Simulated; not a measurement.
Theory: DFT PBE, scalar-relativistic, plane waves, PAW, and for the lanthanide a 4f-in-core norm-conserving potential. All cells share a 660 eV cutoff and Γ-centred k meshes spaced at most about 0.3 Å⁻¹ (about 0.25 or finer for metals, 2π included). No spin polarisation.

Each guess is relaxed in cell and atoms at zero pressure, on a coarse mesh first where it starts far from rest and then on a converged one. The steps can't lower the symmetry of the start, but it can rise. Energies are static (0 K, no zero-point motion).

Two unrelaxed guesses for PrBr3:

A.

```
CELL_PARAMETERS angstrom
5.92435 0.00000 0.00000
-2.96217 5.13064 0.00000
0.00000 0.00000 4.65355
ATOMIC_POSITIONS crystal
Pr 0.00000 0.00000 0.00000
Br 0.50000 0.00000 0.00000
Br 0.00000 0.50000 0.00000
Br 0.50000 0.50000 0.00000
```

B.

```
CELL_PARAMETERS angstrom
4.00483 0.00000 0.00000
0.00000 4.00483 0.00000
0.00000 0.00000 8.11623
ATOMIC_POSITIONS crystal
Pr 0.50000 0.50000 0.50000
Br 0.00000 0.00000 0.74742
Br 0.00000 0.00000 0.25258
Br 0.50000 0.50000 0.00000
```

Question: Do they relax into the same structure? If not, which is lower?

Answer: No. B ends lower, by 0.50 eV/atom. A: P6/mmm at 35.4 Å³/atom → P6/mmm at 36.6 Å³/atom; B: P4/mmm at 32.5 Å³/atom → P4/mmm at 27.3 Å³/atom. Counting Br atoms around Pr (those within 1.25 times the shortest such distance or 1.15 times the sum of covalent radii, 1.27 where that leaves under three), the end of A has Pr 6 and the end of B has Pr 10. End of A. Conventional cell: a = 6.309 Å, c = 4.246 Å. Pr has 6 Br at 3.15 Å; around Br lie 4 Br at 3.15 Å and 2 Pr at 3.15 Å. End of B. Conventional cell: a = 4.010 Å, c = 6.800 Å. Pr has 10 Br at 3.23–3.40 Å and 4 Pr at 4.01 Å; Br on a site of symmetry 4mm is surrounded by 1 Br at 3.11 Å, 4 Pr at 3.23 Å, 4 Br at 3.38 Å, 1 Br at 3.69 Å and 4 Br at 4.01 Å; Br on a site of symmetry 4/mmm has 8 Br at 3.38 Å, 2 Pr at 3.40 Å and 4 Br at 4.01 Å.

Ends held by symmetry can be saddle points. Neither end is the lowest form computed: that has space group P6_3/m (No. 176), is reached from a cell as deposited in COD and lies 0.57 eV/atom below the better end. Some candidate types were left out of the draw beforehand, so a known form may be missing.

The lanthanide is trivalent by construction, without f bands, f moments or other valences.
